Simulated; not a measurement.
## Quadrupolar parameters in SrTlVO4

The cell is a Materials Project structure (computed, not necessarily an observed phase), taken as it stands.

```
CELL_PARAMETERS angstrom
5.95518 0.00000 0.00000
0.00000 7.66787 0.00000
0.00000 0.00000 10.18935
ATOMIC_POSITIONS crystal
Sr 0.97806 0.25078 0.70500
Sr 0.02194 0.75078 0.79500
Sr 0.52194 0.74922 0.20500
Sr 0.47806 0.24922 0.29500
V 0.51492 0.46824 0.58184
V 0.48508 0.96824 0.91816
V 0.01492 0.03176 0.41815
V 0.98508 0.53176 0.08185
Tl 0.48039 0.41453 0.92268
Tl 0.98039 0.08547 0.07732
Tl 0.51961 0.91453 0.57732
Tl 0.01961 0.58547 0.42268
O 0.23997 0.49101 0.16355
O 0.49857 0.05021 0.07880
O 0.74689 0.54963 0.66719
O 0.99857 0.44979 0.92120
O 0.25311 0.04963 0.83281
O 0.73997 0.00898 0.83645
O 0.26003 0.50899 0.66355
O 0.24689 0.95037 0.33281
O 0.43282 0.74684 0.93461
O 0.93282 0.75316 0.06539
O 0.76003 0.99101 0.33645
O 0.50143 0.55021 0.42120
O 0.75311 0.45037 0.16719
O 0.00143 0.94979 0.57880
O 0.06718 0.25316 0.43461
O 0.56718 0.24684 0.56539
```

Atom numbers follow the list; atoms alike are taken as one site, whose name carries the number of the first.

Computed with an electronic-structure code: DFT, PBE, plane waves and PAW, scalar-relativistic, 420 eV cutoff, Γ-centred 4×3×2 k-points, Fermi–Dirac smearing 0.02 eV.

C_Q = eQV_zz/h, which is 24.18 MHz for Q = 1 b and V_zz = 10²¹ V/m²; η = (V_xx − V_yy)/V_zz. Directions are in the Cartesian axes of the cell vectors above, for the atom listed; none is given where the gradient is under 0.02 or η is above 0.95.

```tsv
site	first atom	first shell	V_zz (10²¹ V/m²)	η	direction of V_zz (x, y, z)
Sr	1	8 O at 2.60–2.83 Å	-5.82	0.70	0.08 1.00 -0.04
V	5	4 O at 1.73–1.76 Å	2.34	0.73	0.22 0.97 -0.14
Tl	9	1 O at 2.57 Å; also 8 O at 2.88–3.24 Å	-7.11	0.45	-0.27 0.96 0.10
O13	13	1 V at 1.76 Å; also 2 Sr at 2.63–2.69 Å, 2 Tl at 2.90–3.04 Å	-1.31	0.81	0.38 0.89 -0.24
O14	14	1 V at 1.76 Å; also 2 Sr at 2.65–2.68 Å, 3 Tl at 2.88–3.22 Å	1.18	0.93	0.23 0.34 0.91
O15	15	1 V at 1.75 Å; also 2 Sr at 2.60–2.70 Å, 3 Tl at 2.99–3.24 Å	-1.07	0.83	-0.47 0.84 0.28
O21	21	1 V at 1.73 Å; also 1 Tl at 2.57 Å, 2 Sr at 2.81–2.83 Å	2.22	0.43	0.10 0.99 -0.09
```

At Tl V_zz points along its bond to O (within 10°). At O21 V_zz points along its bond to V (within 5°).

The largest force is 0.8 eV/Å, so the atoms aren't at the calculated equilibrium and relaxing them would move these values. Spin–orbit coupling is left out, which by the program's warning shifts gradients at and beside heavy atoms such as Tl by some per cent, and by up to a factor of two. Where η is near 1 the sign of V_zz means little.

The run took 2.2 min of wall time (2.2 min of CPU time) and 1.1 GiB at its peak, on 1 thread of Arm Neoverse V2 (aarch64; 8 cores open to the job, memory cap 3.0 GiB, no GPU), a shared host with a load of 0.2 a core.
